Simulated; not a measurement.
Method: DFT PBE, scalar-relativistic, plane waves, PAW.

Structure of BaMg2As2:

```xyz
5
Lattice="4.5111 0.0000 0.0000 -2.2555 3.9067 0.0000 0.0000 0.0000 7.7658" Properties=species:S:1:pos:R:3 pbc="T T T"
Ba    0.0000    0.0000    0.0000
Mg    2.2555    1.3022    2.9274
Mg    0.0000    2.6045    4.8383
As    2.2555    1.3022    5.6532
As    0.0000    2.6045    2.1126
```

Cutoff 420 eV; k points 9×9×4 on the computed 5-atom cell (Γ-centred); Gaussian smearing, width 0.02 eV; no spin polarisation.

Levels along Γ–M–K–Γ–A–L–H–A | L–M | H–K, in eV from a zero inside the gap, sorted by energy at each point. Points in fractions of the primitive reciprocal vectors: Γ (0.000 0.000 0.000), M (0.500 0.000 0.000), K (0.333 0.333 0.000), A (0.000 0.000 0.500), L (0.500 0.000 0.500), H (0.333 0.333 0.500).
```csv
point,"k (1/Å, with 2π)",band 27,band 28,band 29,band 30,band 31,band 32,band 33
Γ,0.000,-1.43,-0.63,-0.58,-0.58,0.83,1.56,1.95
-,0.402,-2.18,-1.58,-1.22,-1.10,1.19,2.02,3.29
M,0.804,-1.98,-1.86,-1.73,-1.49,0.55,2.83,2.96
-,1.036,-2.53,-1.82,-1.77,-1.51,1.45,2.96,3.07
K,1.268,-3.20,-1.66,-1.66,-1.63,2.72,2.82,2.82
-,1.733,-2.53,-1.81,-1.58,-0.94,1.78,1.87,2.74
Γ,2.197,-1.43,-0.63,-0.58,-0.58,0.83,1.56,1.95
-,2.399,-1.33,-1.33,-0.74,-0.74,1.43,1.66,2.30
A,2.602,-1.11,-1.11,-1.03,-1.03,1.35,2.08,2.50
-,3.004,-1.71,-1.66,-1.43,-0.94,1.34,2.30,2.66
L,3.406,-2.29,-2.07,-1.03,-0.99,0.80,1.60,2.52
-,3.638,-2.42,-2.19,-1.67,-1.32,1.26,2.17,2.98
H,3.870,-2.73,-2.35,-1.79,-1.79,2.00,2.00,3.49
-,4.334,-1.84,-1.69,-1.49,-1.26,1.66,2.08,2.98
A,4.798,-1.11,-1.11,-1.03,-1.03,1.35,2.08,2.50
L,4.798,-2.29,-2.07,-1.03,-0.99,0.80,1.60,2.52
-,5.001,-2.08,-1.96,-1.49,-1.19,0.65,2.19,2.88
M,5.203,-1.98,-1.86,-1.73,-1.49,0.55,2.83,2.96
H,5.203,-2.73,-2.35,-1.79,-1.79,2.00,2.00,3.49
-,5.405,-3.04,-1.92,-1.72,-1.72,2.25,2.25,3.03
K,5.608,-3.20,-1.66,-1.66,-1.63,2.72,2.82,2.82
```

Spin-orbit coupling is left out, which matters for the bands of heavy elements.

Cost: 1 run of about 2 core-minutes, on Intel Xeon Platinum 8259CL (Skylake/Cascade Lake) (shared hosts).